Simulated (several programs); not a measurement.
What each method gives for PNO (Cc)

PNO (Cc) from a database of computed structures, relaxed with r2SCAN in the unnamed code, was computed with several methods. The symmetry is Cc (No. 9, monoclinic); conventional cell a = 6.554 Å, b = 6.571 Å, c = 4.619 Å, β = 130.8°, 12.55 Å³ an atom. P has 2 N at 1.56 Å and 2 O at 1.60 Å; N has 2 P at 1.56 Å; O has 2 P at 1.60 Å. The values are computed, spin-unpolarised, and not measurements.

```yaml
crystal:
  lattice:
    - [3.27716, -3.28561, 0.00406]
    - [3.27716, 3.28561, 0.00406]
    - [-3.02348, 0.00000, 3.49224]
  atoms:
    - { symbol: P, position: [0.73049, 0.01035, 0.00032] }
    - { symbol: P, position: [0.01035, 0.73049, 0.50032] }
    - { symbol: N, position: [0.74218, 0.38262, 0.25166] }
    - { symbol: N, position: [0.38262, 0.74218, 0.75166] }
    - { symbol: O, position: [0.88135, 0.00302, 0.74803] }
    - { symbol: O, position: [0.00302, 0.88135, 0.24803] }
```

Gaps and times are for a single point on this cell; volume and bulk modulus come from each method's own relaxation or energy curve at fixed shape, which is too stiff where a cell has free coordinates or axes. Times are rough, from shared hosts (Arm Neoverse V1; Arm Neoverse V2), and each method has its own mesh and cell size. A double dagger marks a value from a curve with shape and coordinates held. Gaps from k meshes are read at a limited set of points (mesh, symmetry points, PBE's band edges), so each method's own least gap may be somewhat smaller. Minimal bases can be far off for gaps. Times of the plane-wave rungs are withheld (a dash), since they come from other jobs, hosts and meshes; the meshes of hybrids and Hartree-Fock don't converge their gaps to the digits shown. GLLB-SC's gap includes the derivative discontinuity. d marks a direct gap, i an indirect one (no mark: not told apart), a dash a value that wasn't computed or didn't pass its checks.

```json
{"method": "PBEsol", "kind": "semilocal", "gap (eV)": "–", "own volume (Å³/atom)": "12.70", "bulk modulus (GPa)": "–", "atoms computed": "6", "processor time": "–"}
{"method": "light PBE (260 eV, its own mesh)", "kind": "light plane-wave", "gap (eV)": "5.17 i", "own volume (Å³/atom)": "–", "bulk modulus (GPa)": "–", "atoms computed": "6", "processor time": "1.3 s"}
{"method": "non-self-consistent DFTB (CP2K)", "kind": "tight binding", "gap (eV)": "5.76 i", "own volume (Å³/atom)": "–", "bulk modulus (GPa)": "–", "atoms computed": "6", "processor time": "–"}
{"method": "PBE/SZV (CP2K)", "kind": "small basis", "gap (eV)": "4.57 i", "own volume (Å³/atom)": "–", "bulk modulus (GPa)": "–", "atoms computed": "6", "processor time": "–"}
{"method": "PBE", "kind": "semilocal", "gap (eV)": "5.17 i", "own volume (Å³/atom)": "13.07", "bulk modulus (GPa)": "185‡", "atoms computed": "6", "processor time": "–"}
{"method": "LDA", "kind": "semilocal", "gap (eV)": "4.98 i", "own volume (Å³/atom)": "12.36", "bulk modulus (GPa)": "–", "atoms computed": "6", "processor time": "–"}
{"method": "PBE/DZVP (CP2K)", "kind": "small basis", "gap (eV)": "5.13 i", "own volume (Å³/atom)": "12.99‡", "bulk modulus (GPa)": "181‡", "atoms computed": "6", "processor time": "–"}
{"method": "r2SCAN", "kind": "semilocal", "gap (eV)": "5.77 i", "own volume (Å³/atom)": "12.55", "bulk modulus (GPa)": "210‡", "atoms computed": "6", "processor time": "–"}
{"method": "GLLB-SC (GPAW)", "kind": "model potential", "gap (eV)": "8.31", "own volume (Å³/atom)": "–", "bulk modulus (GPa)": "–", "atoms computed": "6", "processor time": "–"}
{"method": "LC-ωPBE", "kind": "hybrid", "gap (eV)": "12.30 i", "own volume (Å³/atom)": "–", "bulk modulus (GPa)": "–", "atoms computed": "6", "processor time": "–"}
{"method": "PBE0", "kind": "hybrid", "gap (eV)": "7.48 i", "own volume (Å³/atom)": "–", "bulk modulus (GPa)": "–", "atoms computed": "6", "processor time": "–"}
{"method": "HSE06", "kind": "hybrid", "gap (eV)": "6.71 i", "own volume (Å³/atom)": "–", "bulk modulus (GPa)": "–", "atoms computed": "6", "processor time": "–"}
{"method": "DDH-PBE0", "kind": "hybrid", "gap (eV)": "8.11 i", "own volume (Å³/atom)": "–", "bulk modulus (GPa)": "–", "atoms computed": "6", "processor time": "–"}
```

Against HSE06 (6.71 eV) the nearest gap at the points sampled is that of PBE0 (+0.77 eV) and the farthest that of LC-ωPBE (+5.59 eV). HSE06 is only a yardstick of convenience: for gaps this wide it usually falls short of measured ones, so a larger value can be the better one.

Volumes against r2SCAN's: PBEsol +1.2 %, PBE +4.2 %, LDA -1.5 %.

Runs without a result: non-self-consistent DFTB (CP2K) (relaxation).
